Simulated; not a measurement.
**What moves the field gradients of MoH2O4?**

Cell of run 1: a Materials Project structure (computed, not necessarily an observed phase), atoms as given.

```yaml
crystal:
  lattice:
    - [3.69111, 0.00000, 0.00000]
    - [1.51301, 6.28226, 0.00000]
    - [1.27163, 2.97759, 6.69186]
  atoms:
    - { symbol: H, position: [0.48314, 0.72923, 0.81747] }
    - { symbol: H, position: [0.51686, 0.27077, 0.18253] }
    - { symbol: H, position: [0.23188, 0.17791, 0.36616] }
    - { symbol: H, position: [0.76812, 0.82209, 0.63384] }
    - { symbol: Mo, position: [0.25465, 0.66229, 0.29277] }
    - { symbol: Mo, position: [0.74535, 0.33771, 0.70723] }
    - { symbol: O, position: [0.31631, 0.75685, 0.04049] }
    - { symbol: O, position: [0.68369, 0.24315, 0.95951] }
    - { symbol: O, position: [0.23497, 0.43036, 0.62981] }
    - { symbol: O, position: [0.76503, 0.56964, 0.37019] }
    - { symbol: O, position: [0.12936, 0.91095, 0.33041] }
    - { symbol: O, position: [0.87064, 0.08905, 0.66959] }
    - { symbol: O, position: [0.39552, 0.29253, 0.30296] }
    - { symbol: O, position: [0.60448, 0.70747, 0.69704] }
```

Atoms are numbered from 1 in the order listed; like atoms form one site, named after its first atom.

All runs are DFT with the program (plane waves and PAW, scalar-relativistic unless spin–orbit coupling is named, Γ-centred meshes, Fermi–Dirac smearing where given) in this cell.

Run 1: PBE, atoms as given; 420 eV, 6×4×3 k-points, smearing 0.02 eV.
Run 2: r2SCAN, atoms as given; 500 eV, 6×4×3 k-points, smearing 0.02 eV.
Run 3: PBE with spin–orbit coupling, atoms as given; 420 eV, 6×4×3 k-points, smearing 0.02 eV.

| run | Mo V_zz (η) | O7 V_zz (η) | O9 V_zz (η) | O11 V_zz (η) | O13 V_zz (η) |
| --- | --- | --- | --- | --- | --- |
| 1 | -6.91 (0.66) | 4.84 (0.45) | 6.41 (0.92) | 4.72 (0.05) | -14.62 (0.62) |
| 2 | -6.12 (0.90) | 4.89 (0.49) | 6.64 (0.90) | 4.77 (0.04) | -14.92 (0.62) |
| 3 | ? | ? | ? | ? | ? |

V_zz in 10²¹ V/m²; 5 of the 7 sets of like atoms are followed.

Problem. Estimate the row of run 3.

Solution. Mo: -6.91 (0.65); O7: 4.83 (0.45); O9: 6.41 (0.93); O11: 4.72 (0.05); O13: -14.62 (0.62). It lies nearest to run 1, from whose tensors on these sites it differs by 0.01 at most (largest principal value of the difference). Taken one at a time, the functional (r2SCAN with its higher cutoff) moves the tensors on these sites by up to 0.97 (largest principal value of the change, on Mo), spin–orbit coupling by 0.01.

In runs 1, 3 the atoms aren't at the calculated equilibrium (largest force 0.79, 0.79 eV/Å). The cell isn't the equilibrium one in runs 1, 3 (calculated pressure 5, 5 GPa), and the entry's cell may itself be off.

Run times: 3 timed runs behind this (inputs of 14 atoms) needed 27 s to 4.4 min of wall time each, on one thread of Arm Neoverse V1. Launch command: `dft run input.yaml --threads 1 --pin off --max-ram 2560MiB --backend cpu --events-out ev --progress --plain --runs-dir out`. The hosts were shared, so the times are rough. The program was a development build.
